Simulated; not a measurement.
# CuO (P1): single point with PBE

Aim: the single point of CuO with PBE.

All numbers are computed with an electronic-structure code; they aren't measurements. Logs are shortened: lines on timing, memory, paths and dates and some standing lists are left out, and cuts for length are marked.

### 1 Starting point

The typed cell holds 2 atoms: a = 2.993 Å, b = 2.993 Å, c = 2.993 Å, α = 60.00°, β = 60.00°, γ = 60.00°.

The cell comes from a database or a generator and needn't be the stable form of this composition.

### 2 Single point, PBE

input.yaml

```yaml
crystal:
  lattice:
    - [0.0, 2.11656, 2.11656]
    - [2.11656, 0.0, 2.11656]
    - [2.11656, 2.11656, 0.0]
  atoms:
    - { symbol: Cu, position: [0.02949772, 0.02810087, 0.90802599] }
    - { symbol: O, position: [0.47050228, 0.47189913, 0.59197401] }
hamiltonian:
  xc: pbe
  pseudopotentials: { kind: paw }
kpoints:
  mp_grid: { grid: [15, 15, 15] }
scf:
  occupations: { method: fermi_dirac, width: 0.05 }
output:
  forces: true
  stress: true
  eigenvalues: true
```

Potentials or basis: built-in PAW.

Started as:

```
> dft run input.yaml --threads 2 --pin off --max-ram 5632MiB --backend cpu --events-out ev --progress --plain --runs-dir out
```

The program printed:

```text
Warning: RAYON_NUM_THREADS=2 ignored (pool sized by the plan → 2); use --threads N
Engine: dft, aarch64-unknown-linux-gnu
Pseudopotentials: kind: paw
Pseudopotential: Cu, paw, valence charge 19, recommended cutoff 420 eV (normal), Cu.paw
Pseudopotential: O, paw, valence charge 6, recommended cutoff 420 eV (normal), O.paw
Functional definition: PBE
  parameter kappa = 0.804
  parameter beta = 0.06672455060314922
  exchange = pbe_x(kappa = kappa, mu = beta*pi^2/3)
  correlation = pbe_c(beta = beta)
Crystal: 2 atoms, lattice volume = 18.964 Å³
Basis set: ecut = 420 eV, 339 PW (Γ), exchange–correlation on 48×48×48 points (8 copies of the dense FFT grid, shifted against one another)
Bands: 17, of which v1, the nominal top of the filled ones, is band 13 counted from 1 (12 counted from 0)
Symmetry: 1 space group operations
Space group: P1 (ITA 1), of the structure as read, at distance tolerance 2.7e-5 Å
k-points: 1688 of 3375 (time reversal used)
Non-local potential: Cu, projectors of the file, l = 0: 3, l = 1: 2, l = 2: 3, l = 3: 1
Non-local potential: O, projectors of the file, l = 0: 2, l = 1: 2, l = 2: 1
PAW form: soft (Blöchl's): semilocal exchange-correlation on the pseudo side does not see the compensation charge
PAW one-centre angular grid: Cu, 590 points (default); XC on 64 Gauss nodes
PAW one-centre angular grid: O, 110 points (default); XC on 64 Gauss nodes
Initial density: superposition of atomic densities (neutral atoms: chi_scale 0, normalization atom), corrected by the library's trained network
Initial wavefunctions: pseudopotential atomic-orbital guess
Functional: x = pbe(κ = 0.804, μ = 0.2195149727645171), c = pbe(β = 0.06672455060314922)
SCF iter   1: F=—  HF=-7190.529697 eV  |F-HF|=—  |Δ(HF+E_count)|=         —  Δρ=9.50e-3  dr2=1.01e-2  ethr=1.77e-3  ⟨swp⟩=5.9  Hψ=128354  notcnv=0
preconditioner: auto → none  [metal: Δε(μ)=0.001 eV  Ē_g=14.993 eV  σ=0.050 eV  W_gap=0.00  n_scr=8 (ndim 8)  ℏωp=35.2 eV  f_vac=0.000  D(μ)=2.66/eV (n_scr^D=50)  sad-step TF]
SCF iter   2: F=—  HF=-7190.528690 eV  |F-HF|=—  |Δ(HF+E_count)|=   1.01e-3  Δρ=5.49e-3  dr2=4.27e-3  ethr=4.03e-5  ⟨swp⟩=1.1  Hψ=42432  notcnv=0
SCF iter   3: F=—  HF=-7190.527866 eV  |F-HF|=—  |Δ(HF+E_count)|=   8.24e-4  Δρ=8.99e-4  dr2=1.12e-4  ethr=1.71e-5  ⟨swp⟩=1.0  Hψ=29027  notcnv=0
SCF iter   4: F=—  HF=-7190.527850 eV  |F-HF|=—  |Δ(HF+E_count)|=   1.58e-5  Δρ=5.19e-4  dr2=2.24e-5  ethr=4.46e-7  ⟨swp⟩=2.5  Hψ=46676  notcnv=0
SCF iter   5: F=—  HF=-7190.527851 eV  |F-HF|=—  |Δ(HF+E_count)|=   7.50e-7  Δρ=1.11e-4  dr2=9.10e-7  ethr=8.95e-8  ⟨swp⟩=2.3  Hψ=42294  notcnv=0
SCF iter   6: F=-7190.527850 eV  HF=-7190.527850 eV  |F-HF|=7.36e-8  |Δ(HF+E_count)|=   1.62e-7  Δρ=3.12e-5  dr2=6.94e-8  ethr=4.00e-10  ⟨swp⟩=5.0  Hψ=126992  notcnv=0
SCF 1 converged in 6 iterations: F = -7190.527850 eV  dr2 = 6.94e-8
SCF converged after 6 iterations
Free energy (F): -7190.527850 eV
Harris-Foulkes:  -7190.527850 eV  (|F-HF|=7.36e-8)
Internal energy: -7190.505980 eV  (E = F + TS)
E sigma→0 (E₀):  -7190.516915 eV
Entropy (-TS):   -0.021871 eV (-10.935 meV/atom)
Fermi energy:    13.157515 eV
--- Per-component energies (eV) ---
  E_band       = -396.936798
  E_kinetic    = 472.537861
  E_local      = -4657.429812  (includes V_loc(G=0)·N_el)
  E_nonlocal   = 441.990338
  E_hartree    = 2020.891178
  E_xc         = -162.150003
  E_vxc        = -208.208116  (∫ρ·V_xc dr)
  E_paw        = -1821.238442  (= ΣΔE_a)
  E_vpaw       = -487.590981  (= ΣTr[D̂ρ^β])
  E_aug_tail   = 0.002528  (compensation charges beyond the density's cutoff)
  E_ewald      = -3485.109627
  E_smearing   = -0.021871  (= −TS)
  E_closure    = -0.000000  (closes the sum)
  Σ components = -7190.527850   (vs F -7190.527850, Δ=0.00e0)
--- Forces (eV/Å), atoms counted from 1 ---
  atom   1  Cu     0.62182875     0.56721034    -0.40385626
  atom   2  O     -0.62181102    -0.56719415     0.40384459
  max |Σ_I F_I| component: 1.77e-5 eV/Å
--- Stress (GPa, compression-positive) ---
       19.925496      -4.247145       3.525854
       -4.247146      19.078140       3.329705
        3.525860       3.329709      16.398027
  P = ⅓ Tr σ = 18.4672 GPa (184.672 kbar)
--- Band table (eV; the first three rows and the last of 1688) ---
  k-point 0: bands = ["-99.1018", "-56.5411", "-56.5193", "-56.3820", "-6.6009", "8.5706", "8.6263", "9.2690", "10.6604", "10.6952", "12.6173", "12.9279", "12.9610", "14.6024", "30.0537", "31.2363", "31.3593"]
  k-point 1: bands = ["-99.1018", "-56.5412", "-56.5194", "-56.3827", "-6.5564", "8.5142", "8.5701", "9.1180", "10.6822", "10.7144", "12.3759", "12.9935", "13.0263", "15.0161", "29.0398", "31.0949", "31.2134"]
  k-point 2: bands = ["-99.1017", "-56.5415", "-56.5197", "-56.3846", "-6.4279", "8.3620", "8.4160", "8.6834", "10.7456", "10.7721", "12.0189", "13.1732", "13.2030", "15.8727", "27.4216", "30.5757", "30.6733"]
  k-point 1687: bands = ["-99.1006", "-56.5536", "-56.5254", "-56.3858", "-5.3937", "5.6258", "7.9740", "8.8862", "10.9952", "11.0698", "11.6150", "12.7972", "13.4555", "19.8668", "22.2569", "27.0259", "28.7927"]
```

Run time: 27 s. Hardware: 2 threads of Arm Neoverse V1, shared host; peak memory 0.86 GiB.

What came out:

```
Free energy            : -7190.5279 eV
Pressure               : 18.5 GPa
Largest force          : 0.934 eV/Å
Band gap on the k mesh : none (metal or under the smearing width)
```

Forces in eV/Å, atoms in the order of the input:
```
Cu   0.622  0.567 -0.404
O   -0.622 -0.567  0.404
```

Stress tensor (GPa, compression positive):
```
19.93 -4.25  3.53
-4.25 19.08  3.33
 3.53  3.33 16.40
```

Caveat: so large a pressure means that the cell lies far from this level's equilibrium, or that cutoff or potentials fall short; the pressure holds a Pulay correction of +0.7 GPa for the finite cutoff; an odd number of electrons without spin polarisation forces a metal; a magnetic or distorted state may lie lower; the run has no spin polarisation; semilocal functionals often make such compounds metallic where correlation or magnetic order opens a gap, which also shifts bond lengths. With open d or f shells a metallic result of PBE can be an artefact of self-interaction; +U or a hybrid may open a gap.
